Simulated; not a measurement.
Symmetry broken, then relaxed in GeS₂

Level of theory: DFT PBE+D3(BJ), scalar-relativistic, plane waves, PAW. Cutoff 420 eV, Γ-centred 8×8×4 k-points, Gaussian smearing of 0.05 eV. No spin polarisation. Energies are free energies at this smearing, counted from the undisturbed cell; pressure is positive in compression.

The starting cell (relaxed at this level; this form isn't the usual structure):

```
Ge S
1.0
     3.48580    0.00000    0.00000
     0.00000    3.48580    0.00000
     0.00000    0.00000   10.84329
Ge S
2 4
Direct
  0.00000 0.00000 0.50000
  0.50000 0.50000 0.00000
  0.00000 0.50000 0.86866
  0.00000 0.50000 0.36866
  0.50000 0.00000 0.63134
  0.50000 0.00000 0.13134
```

The atoms are displaced (Å, in the unstrained cell):

```tsv
atom	ux	uy	uz
Ge1	-0.021	-0.025	-0.104
Ge2	0.008	0.047	0.061
S3	0.073	-0.028	0.064
S4	0.017	-0.046	0.028
S5	-0.088	0.047	-0.024
S6	0.012	0.005	-0.025
```

The atoms are then relaxed in that fixed cell.

Problem. Does the relaxation return to the undisturbed structure?

Solution. Yes (up to a choice of domain or origin): same space group and volume, and an energy 0.0 meV/atom from it. The disturbance itself cost 45.2 meV/atom. The final space group reads P4_2/nmc (tolerance 0.05 Å) and the volume changes by 0.00 %.

Final structure:

```xyz
6
Lattice="3.4858 0.0000 0.0000 0.0000 3.4858 0.0000 0.0000 0.0000 10.8433" Properties=species:S:1:pos:R:3 pbc="T T T"
Ge    3.4831    3.4853    5.4196
Ge    1.7456    1.7434    0.0021
S     0.0025    1.7434    9.4213
S     3.4833    1.7424    3.9955
S     1.7404    3.4853    6.8437
S     1.7454    0.0005    1.4262
```

The relaxation, step by step (energy from the first step):

```csv
step,ΔE (meV/atom),largest force component (eV/Å),pressure (GPa)
1,0.0,2.702,n/a
2,-41.2,0.263,n/a
3,-42.9,0.225,n/a
4,-45.2,0.014,n/a
5,-45.2,0.001,n/a
```

Cost: 3 runs of about 5.3 core-minutes in all, on Arm Neoverse V1 (shared hosts).